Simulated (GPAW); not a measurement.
A run of GPAW 26.7.0 is set up as follows.

Contents of run.py:

```python
from ase import Atoms
from ase.dft.bandgap import bandgap
from ase.io import write
from ase.units import Bohr, GPa
from gpaw import GPAW, PW
from gpaw.elf import elf_from_dft_calculation

atoms = Atoms(['Lu', 'As'],
              cell=[[0.0, 2.838190747, 2.838190747],
                    [2.838190747, 0.0, 2.838190747],
                    [2.838190747, 2.838190747, 0.0]],
              scaled_positions=[[0.5, 0.5, 0.5],
                                [0.0, 0.0, 0.0]],
              pbc=True)

calc = GPAW(mode=PW(800),
            xc='PBE',
            kpts={'size': (8, 8, 8), 'gamma': True},
            occupations={'name': 'methfessel-paxton', 'order': 0, 'width': 0.024},
            nbands=29,
            convergence={'density': 1e-05, 'energy': 1e-05},
            maxiter=150,
            txt='gpaw.txt')
atoms.calc = calc
energy = atoms.get_potential_energy()
forces = atoms.get_forces()
stress = atoms.get_stress()
calc.write('gs.gpw')
write('result.traj', atoms)
print(f'Energy: {energy:.6f} eV')
print('Forces (eV/A):')
print(forces.round(4))
print('Stress (GPa):', (stress / GPa).round(3))
print('Fermi level:', round(calc.get_fermi_level(), 4), 'eV')
print(f'Gap: {bandgap(calc)[0]:.4f} eV, direct: {bandgap(calc, direct=True)[0]:.4f} eV')

# fields on the real-space grid
write('density.cube', atoms, data=calc.get_pseudo_density() * Bohr**3)
write('potential.cube', atoms, data=calc.get_electrostatic_potential())
write('elf.cube', atoms, data=elf_from_dft_calculation(calc).data)
```

Potentials or basis: GPAW PAW data sets (gpaw-data 1.2.1), pw.

Launch:

```console
$ OMP_NUM_THREADS=1 python run.py
```

Task: Estimate the pressure.

Result: 1.0 GPa.

Task: Estimate the band gap on the k mesh.

Result: None (metal or under the smearing width).

Caveat: one-centre terms of the f shell are cut off. Spin-orbit coupling is left out, which matters for the levels of Lu.

The PBE single point behind this (2 atoms in its input) needed 44 s on one thread of Arm Neoverse V1. The host was shared with other jobs, which can slow a run.
